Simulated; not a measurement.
## SiO2 (Ama2) under several functionals

Plane-wave DFT with scalar-relativistic PAW potentials. The same structure was relaxed (cell and atoms, symmetry kept) in separate runs at each level. This form isn't the usual stable structure of the compound. No spin polarisation.

Task: How do the levels LDA, PBE, r2SCAN compare?

Result:
```csv
level,cutoff (eV),k mesh,V (Å³/atom),a (Å),b (Å),c (Å),gap (eV),B0 (GPa)
LDA,420,4×6×6,14.938,8.253,8.763,4.958,5.63,21
r2SCAN,500,4×6×6,15.121,8.291,8.793,4.977,6.41,25
PBE,420,4×6×6,15.714,8.393,8.892,5.054,5.62,–
```

The usual order of volumes, LDA < PBE, holds here (14.938, 15.714 Å³/atom). As a rule LDA overbinds; PBE's gradient term for exchange weakens bonds. r2SCAN lies 3.8 % under PBE in volume. B0 goes from 21.2 to 25.2 GPa as the volume grows by 1.2 %; on one curve with B' = 2.7 the volume alone, B ∝ V^(−B'), would give 20.5 GPa, and the rest of the difference is the functional's own stiffness. Each gap belongs to its own cell, so it mixes the functional's effect with that of the volume; gaps are the least found on the k mesh or on a band path.

Time and hardware: 11 of the runs behind this (inputs of 12 atoms) needed 62 s to 3.8 min of wall time each (median 2.5 min), on 2 threads of various Arm Neoverse and Intel Xeon processors. The hosts were shared, and the program was a development build.
